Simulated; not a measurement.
# TiSe2 (P-3m1): equation of state

Aim: energy against volume of TiSe2 in PBEsol, for its equilibrium volume and stiffness.

The COD entry that gives the cell may itself be a prediction, so a difference from it is no test against experiment.

All numbers are computed with an electronic-structure code; they aren't measurements. Logs are shortened: lines on timing, memory, paths and dates and some standing lists are left out, and cuts for length are marked.

### 1 The crystal as given

The structure is trigonal, space group P-3m1 (No. 164). The conventional cell has a = 3.536 Å, b = 3.536 Å, c = 6.004 Å, α = 90.00°, β = 90.00°, γ = 120.00°. Se (site symmetry 3m) is surrounded by 3 Ti at 2.55 Å. Ti (site symmetry -3m) has 6 Se at 2.55 Å as nearest neighbours.

### 2 Equation of state, PBEsol

Potentials or basis: all-electron LAPW, scalar-relativistic.

This step only gathers the single runs of the series.

Results:

* Equilibrium volume: 21.07 Å³/atom
* Bulk modulus at fixed shape and positions: 88 GPa
* Pressure derivative of the bulk modulus: 4.2

Energy against volume, from the lowest point:
```csv
volume (Å³/atom),energy (meV/atom)
20.371,6.48
20.804,0.62
21.237,0.00
21.671,4.09
22.104,12.44
22.538,24.61
22.971,40.21
```

Caveat: the cell was scaled at fixed shape and fractional positions, which overstates the stiffness of a crystal with free parameters, most of all of layers and chains; this functional lacks dispersion, which binds the layers, so the pressure and a relaxed spacing across them are unreliable.

Time and hardware: the PBEsol equation of state behind this (3 atoms in its input) needed 1.9 min (wall time) on 2 threads of Arm Neoverse V2. The host was shared, so the time is rough. The program was a development build.
